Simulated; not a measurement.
**TiPbO3: response to strain**

TiPbO3 is deformed so: zz strain of -3 %. What stress and forces result, by LAPW, PAW and all-electron datasets made for the crystal?

Method: DFT PBE, scalar-relativistic.

### 1 The structure to begin with

Symmetry: P4mm, No. 99, tetragonal system. Conventional cell: a = 3.899 Å, b = 3.899 Å, c = 4.150 Å, α = 90.00°, β = 90.00°, γ = 90.00°. Around Ti (site symmetry 4mm) lie 5 O at 1.76 to 1.98 Å. Around Pb (site symmetry 4mm) lie 8 O at 2.52 to 2.80 Å. Around O (site symmetry 4mm) lie 1 Ti at 1.76 Å. O (site symmetry 2mm) has 2 Ti at 1.98 Å and 2 Pb at 2.52 Å as nearest neighbours.

As a file:

```cif
data_structure
_symmetry_space_group_name_H-M 'P 1'
_symmetry_Int_Tables_number 1
_cell_length_a 3.8992
_cell_length_b 3.8992
_cell_length_c 4.1499
_cell_angle_alpha 90.000
_cell_angle_beta 90.000
_cell_angle_gamma 90.000
_cell_volume 63.09
loop_
_atom_site_label
_atom_site_type_symbol
_atom_site_fract_x
_atom_site_fract_y
_atom_site_fract_z
_atom_site_occupancy
Ti1 Ti 0.50000 0.50000 0.53820 1
Pb1 Pb 0.00000 0.00000 0.00000 1
O1 O 0.50000 0.50000 0.11300 1
O2 O 0.50000 0.00000 0.61500 1
O3 O 0.00000 0.50000 0.61500 1
```

Atoms are numbered in the order of the input: Ti1, Pb2, O3, O4, O5.

### 2 The deformed structure

Space group P4mm before, P4mm after.

### 3 LAPW, all electrons

The input, input.yaml:

```yaml
crystal:
  lattice:
    - [3.8992, 0.0, 0.0]
    - [0.0, 3.8992, 0.0]
    - [0.0, 0.0, 4.025403]
  atoms:
    - { symbol: Ti, position: [0.5, 0.5, 0.5382] }
    - { symbol: Pb, position: [0.0, 0.0, 0.0] }
    - { symbol: O, position: [0.5, 0.5, 0.113] }
    - { symbol: O, position: [0.5, 0.0, 0.615] }
    - { symbol: O, position: [0.0, 0.5, 0.615] }
kpoints:
  mp_grid: { grid: [9, 9, 8] }
  band_path:
    path:
      - [0.0, 0.0, 0.0]
      - [0.0, 0.5, 0.0]
      - [0.5, 0.5, 0.0]
      - [0.0, 0.0, 0.0]
      - [0.0, 0.0, 0.5]
      - [0.0, 0.5, 0.5]
      - [0.5, 0.5, 0.5]
      - [0.0, 0.0, 0.5]
      - [0.0, 0.5, 0.0]
    npoints: 5
scf:
  occupations: { method: fermi_dirac, width: 0.03 }
hamiltonian:
  xc: pbe
  pseudopotentials: { kind: all_electron, lapw: { basis_error: 0.0005 } }
output:
  forces: true
  stress: true
  eigenvalues: true
```

The run is started by

```console
dft run input.yaml --threads 2 --pin off --max-ram 8192MiB --backend cpu --events-out ev --progress --plain --runs-dir out
```

Output, shortened:

```text
LAPW: plane waves up to 12.236 Å⁻¹, error target 5.0e-4 eV per atom; small_component_spin mean_spin; O in spheres of 0.798 Å, 8 of its electrons in bands, Dirac shells []; Ti in spheres of 0.914 Å, 20 of its electrons in bands, Dirac shells []; Pb in spheres of 1.041 Å, 52 of its [...]
Pseudopotentials: kind: all_electron
Pseudopotential: Ti, LAPW, valence charge 20, Koelling and Harmon's equation, gaussian nucleus
Pseudopotential: Pb, LAPW, valence charge 52, Koelling and Harmon's equation, gaussian nucleus
Pseudopotential: O, LAPW, valence charge 8, Koelling and Harmon's equation, gaussian nucleus
Functional definition: PBE
[...]
Crystal: 5 atoms, lattice volume = 61.201 Å³
Basis set: ecut = 570.4123551597935 eV, 1887 PW (Γ), exchange–correlation at level 2
Bands: 58, of which v1, the nominal top of the filled ones, is band 48 counted from 1 (47 counted from 0)
Symmetry: 8 space group operations
Space group: P4mm (ITA 99), of the structure as read, at distance tolerance 3.9e-5 Å
k-points: 75 of 648 (time reversal used)
[...]
SCF iter   1: F=—  HF=-597455.592217 eV  |F-HF|=—  |Δ(HF+E_count)|=         —  Δρ=1.58e-1  dr2=1.74e1  ethr=1.81e-2  ⟨swp⟩=2.0  Hψ=27217  notcnv=0
[...]
the basis was enlarged: its passes take 499.7 KiB over the memory plan, 2 of 2 planned eigensolver slots
[...]
SCF iter  12: F=-597448.997733 eV  HF=-597448.997734 eV  |F-HF|=3.19e-8  |Δ(HF+E_count)|=  9.31e-10  Δρ=6.34e-6  dr2=2.45e-8  ethr=6.71e-11  ⟨swp⟩=3.0  Hψ=13518  notcnv=0
[...]
NSCF: frozen V_eff on 41 k-points
SCF converged after 12 iterations
Free energy (F): -597448.997733 eV
[...]
E sigma→0 (E₀):  -597448.997733 eV
Fermi energy:    14.220105 eV
[...]
--- Forces (eV/Å), atoms counted from 1 ---
  atom   1  Ti     0.00000000     0.00000000     1.23719180
  atom   2  Pb     0.00000000    -0.00000000     0.25174805
  atom   3  O     -0.00000000    -0.00000000    -1.49895654
  atom   4  O      0.00000000     0.00000000     0.00505593
  atom   5  O     -0.00000000    -0.00000000     0.00505593
[...]
--- Stress (GPa, compression-positive) ---
        8.799505      -0.000000       0.000000
       -0.000000       8.799505      -0.000000
        0.000000      -0.000000      16.561230
  P = ⅓ Tr σ = 11.3867 GPa (113.867 kbar)
--- Band table (eV; the first three rows and the last of 75) ---
[...]
```

Run time: 2.6 min. Hardware: 2 threads of Intel Xeon Platinum 8488C (Sapphire Rapids), shared host; peak memory 1.2 GiB.

Result: pressure 11.39 GPa; gap 1.82 eV, indirect from X to Γ; largest force 1.499 eV/Å.

### 4 PAW with frozen cores

The input, input.yaml:

```yaml
crystal:
  lattice:
    - [3.8992, 0.0, 0.0]
    - [0.0, 3.8992, 0.0]
    - [0.0, 0.0, 4.025403]
  atoms:
    - { symbol: Ti, position: [0.5, 0.5, 0.5382] }
    - { symbol: Pb, position: [0.0, 0.0, 0.0] }
    - { symbol: O, position: [0.5, 0.5, 0.113] }
    - { symbol: O, position: [0.5, 0.0, 0.615] }
    - { symbol: O, position: [0.0, 0.5, 0.615] }
kpoints:
  mp_grid: { grid: [9, 9, 8] }
scf:
  occupations: { method: fermi_dirac, width: 0.03 }
hamiltonian:
  xc: pbe
  pseudopotentials: { kind: paw }
output:
  forces: true
  stress: true
  eigenvalues: true
  efg: { contact_densities: true }
```

The run is started by

```console
dft run input.yaml --threads 2 --pin off --max-ram 8192MiB --backend cpu --events-out ev --progress --plain --runs-dir out
```

Output:

```text
Pb: output.efg is read without spin–orbit coupling, which moves field gradients at and beside such atoms by some per cent and up to a factor of two; PAW files take it under magnetization.noncollinear and magnetization.spin_orbit
Engine: dft
Pseudopotentials: kind: paw
Pseudopotential: Ti, paw, valence charge 12, recommended cutoff 420 eV (normal)
Pseudopotential: Pb, paw, valence charge 14, recommended cutoff 420 eV (normal)
Pseudopotential: O, paw, valence charge 6, recommended cutoff 420 eV (normal)
[... 1 set-up line as earlier in the session ...]
  parameter kappa = 0.804
  parameter beta = 0.06672455060314922
  exchange = pbe_x(kappa = kappa, mu = beta*pi^2/3)
  correlation = pbe_c(beta = beta)
Crystal: 5 atoms, lattice volume = 61.201 Å³
Basis set: ecut = 420 eV, 1221 PW (Γ), exchange–correlation on 54×54×54 points (8 copies of the dense FFT grid, shifted against one another)
Bands: 27, of which v1, the nominal top of the filled ones, is band 22 counted from 1 (21 counted from 0)
[... 2 set-up lines as earlier in the session ...]
k-points: 75 of 648 (time reversal used)
Non-local potential: Ti, projectors of the file, l = 0: 3, l = 1: 2, l = 2: 3, l = 3: 1
Non-local potential: Pb, projectors of the file, l = 0: 2, l = 1: 2, l = 2: 2, l = 3: 2
Non-local potential: O, projectors of the file, l = 0: 2, l = 1: 2, l = 2: 1
PAW form: soft (Blöchl's): semilocal exchange-correlation on the pseudo side does not see the compensation charge
PAW one-centre angular grid: Ti, 590 points (default); XC on 64 Gauss nodes
PAW one-centre angular grid: Pb, 590 points (default); XC on 64 Gauss nodes
PAW one-centre angular grid: O, 110 points (default); XC on 64 Gauss nodes
Initial density: superposition of atomic densities (neutral atoms: chi_scale 0, normalization atom), corrected by the library's trained network
Initial wavefunctions: pseudopotential atomic-orbital guess
Functional: x = pbe(κ = 0.804, μ = 0.2195149727645171), c = pbe(β = 0.06672455060314922)
SCF iter   1: F=—  HF=-16112.315633 eV  |F-HF|=—  |Δ(HF+E_count)|=         —  Δρ=1.95e-3  dr2=1.34e-3  ethr=1.77e-3  ⟨swp⟩=6.8  Hψ=9823  notcnv=0
preconditioner: auto → Resta (q_TF=auto, 2.582 Å⁻¹)  ε∞=5.8  [insulator: Δε(μ)=1.938 eV  Ē_g=12.946 eV  σ=0.030 eV  W_gap=1.00  n_scr=18 (ndim 8)  ℏωp=28.5 eV  f_vac=0.000  D(μ)=0.00/eV (n_scr^D=0)  ε∞_Penn≈5.8]
SCF iter   2: F=—  HF=-16112.315859 eV  |F-HF|=—  |Δ(HF+E_count)|=   2.26e-4  Δρ=8.99e-4  dr2=2.46e-4  ethr=3.06e-6  ⟨swp⟩=2.0  Hψ=3373  notcnv=0  defer=27
SCF iter   3: F=—  HF=-16112.316072 eV  |F-HF|=—  |Δ(HF+E_count)|=   2.13e-4  Δρ=2.42e-4  dr2=3.13e-5  ethr=5.59e-7  ⟨swp⟩=2.2  Hψ=2826  notcnv=0
automatic band count: iteration 3 solves 26 bands in place of 27: the levels show a gap, and the empty bands left out lie too high to hold charge; the band table lists the bands solved (type scf.n_extra_bands for more)
SCF iter   4: F=—  HF=-16112.315760 eV  |F-HF|=—  |Δ(HF+E_count)|=   3.13e-4  Δρ=5.41e-5  dr2=1.87e-6  ethr=7.12e-8  ⟨swp⟩=2.0  Hψ=3501  notcnv=0
SCF iter   5: F=—  HF=-16112.315760 eV  |F-HF|=—  |Δ(HF+E_count)|=   2.55e-7  Δρ=1.51e-5  dr2=1.06e-7  ethr=4.26e-9  ⟨swp⟩=2.1  Hψ=2764  notcnv=0
SCF iter   6: F=-16112.315760 eV  HF=-16112.315760 eV  |F-HF|=8.29e-10  |Δ(HF+E_count)|=   2.07e-8  Δρ=5.24e-6  dr2=1.70e-8  ethr=2.27e-10  ⟨swp⟩=6.2  Hψ=7950  notcnv=0
SCF 1 converged in 6 iterations: F = -16112.315760 eV  dr2 = 1.70e-8
SCF converged after 6 iterations
Free energy (F): -16112.315760 eV
Harris-Foulkes:  -16112.315760 eV  (|F-HF|=8.29e-10)
Internal energy: -16112.315760 eV  (E = F + TS)
E sigma→0 (E₀):  -16112.315760 eV
Fermi energy:    11.753246 eV
--- Per-component energies (eV) ---
  E_band       = -153.868850
  E_kinetic    = 1090.527562
  E_local      = -2633.506362  (includes V_loc(G=0)·N_el)
  E_nonlocal   = 497.801316
  E_hartree    = 1018.652040
  E_xc         = -543.864649
  E_vxc        = -542.262447  (∫ρ·V_xc dr)
  E_paw        = -11922.102883  (= ΣΔE_a)
  E_vpaw       = -603.740545  (= ΣTr[D̂ρ^β])
  E_aug_tail   = 0.007507  (compensation charges beyond the density's cutoff)
  E_ewald      = -3619.830291
  E_smearing   = -0.000000  (= −TS)
  E_closure    = -0.000000  (closes the sum)
  Σ components = -16112.315760   (vs F -16112.315760, Δ=0.00e0)
--- Forces (eV/Å), atoms counted from 1 ---
  atom   1  Ti     0.00000000     0.00000000     1.26219028
  atom   2  Pb     0.00000000     0.00000000     0.25027638
  atom   3  O     -0.00000000     0.00000000    -1.52288505
  atom   4  O     -0.00000000    -0.00000000     0.00522673
  atom   5  O      0.00000000    -0.00000000     0.00522673
  max |Σ_I F_I| component: 3.51e-5 eV/Å
--- Stress (GPa, compression-positive) ---
        8.802181      -0.000000       0.000000
       -0.000000       8.802181      -0.000000
        0.000000      -0.000000      16.706915
  P = ⅓ Tr σ = 11.4371 GPa (114.371 kbar)
--- PAW observables at the nuclei: V_zz in 10²¹ V/m², potentials from the cell's mean, atoms counted from 1 ---
  atom   1  Ti V_zz =    -0.496913   η = 0.0000   by run symmetry: allowed
            electrostatic potential = -2531.409076 V   contact ρ = 56792.981990 e/Å³
  atom   2  Pb V_zz =    -5.668371   η = 0.0000   by run symmetry: allowed
            electrostatic potential = -17481.485077 V   contact ρ = 16532828.757107 e/Å³
  atom   3  O  V_zz =    -1.423680   η = 0.0000   by run symmetry: allowed
            electrostatic potential = -628.481786 V   contact ρ = 2159.136200 e/Å³
  atom   4  O  V_zz =    -1.494247   η = 0.5087   by run symmetry: allowed
            electrostatic potential = -628.543214 V   contact ρ = 2157.943072 e/Å³
  atom   5  O  V_zz =    -1.494247   η = 0.5087   by run symmetry: allowed
            electrostatic potential = -628.543214 V   contact ρ = 2157.943072 e/Å³
--- Band table (eV; the first three rows and the last of 75) ---
  k-point 0: bands = ["-45.7025", "-22.1703", "-21.9562", "-21.9562", "-7.3689", "-6.2878", "-6.1092", "-4.5881", "-4.5881", "-4.5606", "-4.5080", "-4.3190", "4.8893", "6.7919", "6.7919", "7.4107", "8.4972", "8.4972", "9.0341", "9.0596", "9.4449", "9.4449", "12.7281", "13.8443", "13.8443", "15.1742"]
  k-point 1: bands = ["-45.7024", "-22.1777", "-21.9559", "-21.9559", "-7.3089", "-6.2720", "-6.0887", "-4.5932", "-4.5932", "-4.5601", "-4.5018", "-4.3385", "4.5956", "6.8009", "6.8009", "7.5913", "8.4353", "8.4353", "8.9639", "9.0053", "9.4807", "9.4807", "12.7281", "13.9882", "13.9882", "15.1764"]
  k-point 2: bands = ["-45.7021", "-22.1954", "-21.9552", "-21.9552", "-7.1597", "-6.2326", "-6.0396", "-4.6055", "-4.6055", "-4.5591", "-4.4869", "-4.3870", "4.0638", "6.8133", "6.8133", "7.3697", "8.3233", "8.3233", "8.9385", "9.3734", "9.5489", "9.5489", "12.7282", "14.3387", "14.3387", "15.1814"]
  k-point 74: bands = ["-45.6990", "-22.2127", "-22.0188", "-22.0188", "-6.2182", "-6.1968", "-6.0022", "-4.5217", "-4.5203", "-4.3184", "-4.1450", "-4.1335", "3.8810", "5.3933", "5.4613", "5.9304", "6.6467", "6.6890", "6.9491", "10.0689", "10.0907", "10.2165", "14.5740", "14.6083", "14.6805", "17.5265"]
```

It took 6.4 s on 2 threads of Intel Xeon Platinum 8488C (Sapphire Rapids), shared host; peak memory 0.56 GiB.

In short: pressure 11.44 GPa; gap on the k mesh 1.93 eV; largest force 1.523 eV/Å; Vzz Ti1 -0.50 (η = 0.00), Pb2 -5.67 (η = 0.00), O3 -1.42 (η = 0.00), O4 -1.49 (η = 0.51) (10²¹ V/m²).

(Continued in part 2 of 2.)
